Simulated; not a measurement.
**Pressure against volume: CuPd**

```xyz
2
Lattice="2.9804 0.0000 0.0000 0.0000 2.9804 0.0000 0.0000 0.0000 2.9804" Properties=species:S:1:pos:R:3 pbc="T T T"
Cu    0.0000    0.0000    0.0000
Pd    1.4902    1.4902    1.4902
```

The cell is the one relaxed in the Materials Project (mp-1018029), not relaxed further here; entries there can be hypothetical.

Spin polarisation is left out, and whether a magnetic state lies lower isn't shown here.

All numbers are computed: DFT, PBEsol, all-electron LAPW, scalar-relativistic; DFT, PBEsol, PAW with the program's default frozen-core files, scalar-relativistic.

For LAPW: a Γ-centred 12×12×12 k mesh, Fermi–Dirac smearing of 0.08 eV, basis error target 0.25 meV/atom, no spin polarisation. PAW takes a cutoff of 420 eV at this cell (files made with PBE, cores remade for this functional). The runs share mesh, smearing and spin set-up. Plane-wave (PAW) pressures include the program's estimate of the Pulay term.

The cell above is scaled evenly, with fractional coordinates and shape held.

```tsv
V/V(cell)	V (Å³/atom)	P, LAPW (GPa)	P, PAW (GPa)
0.9500	12.575	6.50	6.52
0.9750	12.906	1.18	1.21
1.0000	13.237	-3.36	-3.33
1.0250	13.568	-7.24	-7.21
1.0500	13.899	-10.53	-10.50
```

(1) What do Birch–Murnaghan fits to the pressures give?

Answers

(1) LAPW: V0 = 12.99 Å³/atom, B0 = 185 GPa, B0′ = 5.3; PAW: V0 = 12.99 Å³/atom, B0 = 185 GPa, B0′ = 5.2.

Cost: 10 timed runs behind this (inputs of 2 atoms) took 3.6 to 45 s of wall time each (median 23 s), on one thread (processor not recorded). The program was a development build.
